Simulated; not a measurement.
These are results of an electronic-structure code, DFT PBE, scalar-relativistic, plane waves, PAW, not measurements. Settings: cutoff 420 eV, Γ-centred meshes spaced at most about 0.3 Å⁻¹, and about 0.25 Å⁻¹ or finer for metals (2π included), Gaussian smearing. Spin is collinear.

These are static total energies at zero pressure.

Compare these two cells of ScCo2, each relaxed at this level.

A. (parallel moments up to 1.3 μB, with smaller opposite ones on Sc)

```yaml
crystal:
  lattice:
    - [3.49352, 0.00000, 0.00000]
    - [0.00000, 3.49352, 0.00000]
    - [0.00000, 0.00000, 8.16788]
  atoms:
    - { symbol: Sc, position: [0.00000, 0.00000, 0.22231] }
    - { symbol: Sc, position: [0.50000, 0.50000, 0.65312] }
    - { symbol: Co, position: [0.00000, 0.50000, 0.98006] }
    - { symbol: Co, position: [0.50000, 0.00000, 0.98006] }
    - { symbol: Co, position: [0.00000, 0.00000, 0.79963] }
    - { symbol: Co, position: [0.00000, 0.00000, 0.52415] }
```

B. (parallel moments up to 1.2 μB, small opposite ones on other atoms)

```yaml
crystal:
  lattice:
    - [2.05896, 1.18874, 6.30881]
    - [-2.05896, 1.18874, 6.30881]
    - [0.00000, -2.37748, 6.30881]
  atoms:
    - { symbol: Sc, position: [0.51666, 0.51666, 0.51666] }
    - { symbol: Sc, position: [0.99474, 0.99474, 0.99474] }
    - { symbol: Co, position: [0.86222, 0.86222, 0.86222] }
    - { symbol: Co, position: [0.12623, 0.12623, 0.12623] }
    - { symbol: Co, position: [0.25875, 0.25875, 0.25875] }
    - { symbol: Co, position: [0.74140, 0.74140, 0.74140] }
```

Task: Which is lower in energy, and by how much?

Result: They are level within the accuracy (2 meV/atom apart, with B the lower in these runs). A has space group P4mm (No. 99), 16.6 Å³/atom and no gap on its mesh; B has space group R3m (No. 160), 15.4 Å³/atom and no gap. Counting all near atoms (those within 1.25 times the shortest distance at each site; a plus sign parts nearer from farther groups; a slash parts the counts of unlike sites), A has Sc 5/8+4, Co 6/8/5+4 and B has Sc 8/9, Co 1+6/10/11. Even the lower one lies +0.18 eV/atom against the reference forms of the elements (uncorrected), so neither is stable at this level. Both come from invented guesses. The lowest form computed isn't among them: it has the cubic Laves (C15) type, space group Fd-3m (No. 227), 13.7 Å³/atom, is reached from a cell as deposited in COD and lies 0.54 eV/atom below the best shown.

For metals, differences of a few meV/atom aren't resolved. The magnetic state reached may not be the lowest. Cells relaxed within their symmetry can be saddle points. Some candidate types were left out of the draw beforehand, so a known form may be missing.
